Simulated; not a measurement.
# SrLu2O4: ⁸⁷Sr NMR of the central transition

Cell: a computed structure from the Materials Project (it need not be an observed phase), atoms as given.

Space group Cmcm (No. 63); a = 3.3126, b = 10.9466, c = 11.0249 Å.

| site | Wyckoff | site symmetry | x | y | z |
| --- | --- | --- | --- | --- | --- |
| Sr | 4c | m2m | 0.5000 | 0.1107 | 0.7500 |
| Lu | 8f | m.. | 0.5000 | 0.6340 | 0.4283 |
| O7 | 4b | 2/m.. | 0.5000 | 0.0000 | 0.5000 |
| O9 | 4c | m2m | 0.5000 | 0.5539 | 0.2500 |
| O10 | 8f | m.. | 0.5000 | 0.7362 | 0.6068 |

One atom of each set is listed; the run and its k-mesh use a cell of 14 atoms with edges of 5.72, 5.72, 11.02 Å.

All values are calculated (DFT, r2SCAN, plane waves and PAW, scalar-relativistic, 500 eV cutoff, Γ-centred 7×7×2 k-points, Fermi–Dirac smearing 0.02 eV), not measured.

⁸⁷Sr has I = 9/2 and Q = 305.0 mb (Pyykkö 2018); at 11.7 T its Larmor frequency is ν₀ = 21.7 MHz. Only the quadrupole interaction is simulated: positions count from each site's isotropic chemical shift, and shift anisotropy, dipolar and J coupling are left out.

**Question.** Simulate the second-order pattern (static powder, Gaussian broadening 30 kHz) of site Sr (8 O at 2.45–3.01 Å; also 2 Sr at 3.31 Å).

**Answer.** The calculation gives C_Q = 41.1 MHz and η = 0.27, so ν_Q = 1.71 MHz and the centre of gravity lies at -5123 ppm (-111 kHz).

offset (kHz), height and a bar:
```
   -498.8          0 
   -464.9         18 #####
   -431.0         49 ###############
   -397.1         54 ################
   -363.2         59 ##################
   -329.3         66 ####################
   -295.4         80 ########################
   -261.5        100 ##############################
   -227.6         80 ########################
   -193.7         68 ####################
   -159.8         62 ##################
   -125.9         58 #################
    -92.0         57 #################
    -58.1         56 #################
    -24.2         55 #################
      9.7         49 ###############
     43.6         46 ##############
     77.5         51 ###############
    111.4         60 ##################
    145.3         85 #########################
    179.2         87 ##########################
    213.1         53 ################
    247.0         18 #####
    280.8          0
```

Without spin–orbit coupling (the program notes it for Sr) the gradients can shift by some per cent, and by up to a factor of two, as the program warns.

Timing: the run behind this (14 atoms in its input) needed 2.3 min on one thread of Arm Neoverse V1. The command was `dft run input.yaml --threads 1 --pin off --max-ram 2560MiB --backend cpu --events-out ev --progress --plain --runs-dir out`. The host was shared, so the time is rough. The program was a development build.
